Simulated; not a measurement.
**Barrier of one jump, Pb in Si2Mo**

All numbers below come from DFT PBE, scalar-relativistic, plane waves, PAW. Settings: 420 eV cutoff, 4×4×3 k-mesh, shifted by half a step, Gaussian smearing of 0.10 eV, no spin polarisation.

In a supercell of 24 host sites, Pb trades places with a neighbouring Si vacancy, moving 2.31 Å between the relaxed ends. Climbing-image nudged elastic band at fixed cell with images 0 (start) to 6 (end), the path measured over all atoms, converged to 0.05 eV/Å; the order of the saddle wasn't checked, and the small cell leaves errors of about a tenth of an eV.

Spin-orbit coupling is left out, which matters for the bands and energies of heavy elements.

Command:

```bash
dft run input.yaml --threads 4 --pin off --max-ram 10240MiB --backend cpu --events-out ev --progress --plain --runs-dir out
```

Input:

```yaml
crystal:
  lattice:
    - [6.4336947404, 0.0, 0.0]
    - [0.0, 6.4336947404, 0.0]
    - [0.0, 0.0, 7.8730199992]
  atoms:
    - { symbol: Pb, position: [0.0, 0.0, 0.3531058332] }
    - { symbol: Si, position: [0.5, 0.0, 0.3367880157] }
    - { symbol: Si, position: [0.0, 0.5, 0.3367880157] }
    - { symbol: Si, position: [0.2433577561, 0.2433577561, 0.8290781491] }
    - { symbol: Si, position: [0.5, 0.5, 0.3318019182] }
    - { symbol: Si, position: [0.7566422439, 0.2433577561, 0.8290781491] }
    - { symbol: Si, position: [0.2433577561, 0.7566422439, 0.8290781491] }
    - { symbol: Si, position: [0.7566422439, 0.7566422439, 0.8290781491] }
    - { symbol: Si, position: [0.5, 0.0, 0.666459113] }
    - { symbol: Si, position: [0.0, 0.5, 0.666459113] }
    - { symbol: Si, position: [0.2576228454, 0.2576228454, 0.1599859727] }
    - { symbol: Si, position: [0.5, 0.5, 0.6766103229] }
    - { symbol: Si, position: [0.7423771546, 0.2576228454, 0.1599859727] }
    - { symbol: Si, position: [0.2576228454, 0.7423771546, 0.1599859727] }
    - { symbol: Si, position: [0.7423771546, 0.7423771546, 0.1599859727] }
    - { symbol: Mo, position: [0.2661794248, 0.2661794248, 0.5032166093] }
    - { symbol: Mo, position: [0.7338205752, 0.2661794248, 0.5032166093] }
    - { symbol: Mo, position: [0.2661794248, 0.7338205752, 0.5032166093] }
    - { symbol: Mo, position: [0.5, 0.5, -0.0023947751] }
    - { symbol: Mo, position: [0.7338205752, 0.7338205752, 0.5032166093] }
    - { symbol: Mo, position: [0.0, 0.5, 0.0004860083] }
    - { symbol: Mo, position: [0.5, 0.0, 0.0004860083] }
    - { symbol: Mo, position: [0.0, 0.0, -0.0006133591] }
basis:
  ecutwfc: 420
  xc_grid: 2
kpoints:
  mp_grid: { grid: [4, 4, 3], shift: [0.5, 0.5, 0.0] }
hamiltonian:
  xc: pbe
scf:
  occupations: { method: gaussian, width: 0.1 }
output:
  forces: true
neb:
  images: 5
  f_tol: 0.05
  max_iterations: 70
  order_check: false
  final_atoms:
    - { symbol: Pb, position: [0.0, 0.0, 0.6468941827] }
    - { symbol: Si, position: [0.5, 0.0, 0.3335409012] }
    - { symbol: Si, position: [0.0, 0.5, 0.3335409012] }
    - { symbol: Si, position: [0.2576228531, 0.2576228531, 0.8400140423] }
    - { symbol: Si, position: [0.5, 0.5, 0.3233897227] }
    - { symbol: Si, position: [0.7423771469, 0.2576228531, 0.8400140423] }
    - { symbol: Si, position: [0.2576228531, 0.7423771469, 0.8400140423] }
    - { symbol: Si, position: [0.7423771469, 0.7423771469, 0.8400140423] }
    - { symbol: Si, position: [0.5, 0.0, 0.6632120162] }
    - { symbol: Si, position: [0.0, 0.5, 0.6632120162] }
    - { symbol: Si, position: [0.2433577818, 0.2433577818, 0.1709218564] }
    - { symbol: Si, position: [0.5, 0.5, 0.6681980134] }
    - { symbol: Si, position: [0.7566422182, 0.2433577818, 0.1709218564] }
    - { symbol: Si, position: [0.2433577818, 0.7566422182, 0.1709218564] }
    - { symbol: Si, position: [0.7566422182, 0.7566422182, 0.1709218564] }
    - { symbol: Mo, position: [0.2661794151, 0.2661794151, 0.4967833427] }
    - { symbol: Mo, position: [0.7338205849, 0.2661794151, 0.4967833427] }
    - { symbol: Mo, position: [0.2661794151, 0.7338205849, 0.4967833427] }
    - { symbol: Mo, position: [0.5, 0.5, 0.0023946673] }
    - { symbol: Mo, position: [0.7338205849, 0.7338205849, 0.4967833427] }
    - { symbol: Mo, position: [0.0, 0.5, -0.0004859524] }
    - { symbol: Mo, position: [0.5, 0.0, -0.0004859524] }
    - { symbol: Mo, position: [0.0, 0.0, 0.0006133793] }
```

Course of the band:

| iteration | largest band force (eV/Å) | climbing image | energies over image 0 (eV) |
| --- | --- | --- | --- |
| 1 | 2.343 | none | 0.000 0.655 1.666 2.105 1.666 0.655 0.000 |
| 2 | 2.018 | none | 0.000 0.689 1.586 1.969 1.586 0.689 0.000 |
| 3 | 0.460 | 3 | 0.000 0.440 1.135 1.418 1.135 0.440 0.000 |
| 4 | 0.147 | 3 | 0.000 0.427 1.107 1.385 1.107 0.427 0.000 |
| 5 | 0.056 | 3 | 0.000 0.425 1.104 1.382 1.104 0.425 0.000 |
| 6 | 0.007 | 3 | 0.000 0.424 1.103 1.382 1.103 0.424 0.000 |

Final band:

| image | path (Å) | E − E(0) (eV) | Pb x (Å) | Pb y (Å) | Pb z (Å) | force on Pb (eV/Å) |
| --- | --- | --- | --- | --- | --- | --- |
| 0 | 0.00 | 0.000 | 0.000 | 0.000 | 2.780 | 0.00 |
| 1 | 0.40 | 0.424 | 0.000 | 0.000 | 3.134 | 1.66 |
| 2 | 0.80 | 1.103 | 0.000 | 0.000 | 3.529 | 1.29 |
| 3 | 1.21 | 1.382 | 0.000 | 0.000 | 3.937 | 0.00 |
| 4 | 1.61 | 1.103 | 0.000 | 0.000 | 4.344 | 1.29 |
| 5 | 2.01 | 0.424 | 0.000 | 0.000 | 4.739 | 1.66 |
| 6 | 2.41 | 0.000 | 0.000 | 0.000 | 5.093 | 0.00 |

Barrier 1.38 eV. Time: 14 min on 4 threads of AMD EPYC 7R43 64-Core Processor (Zen 3), on a shared host, peak memory 4 GiB.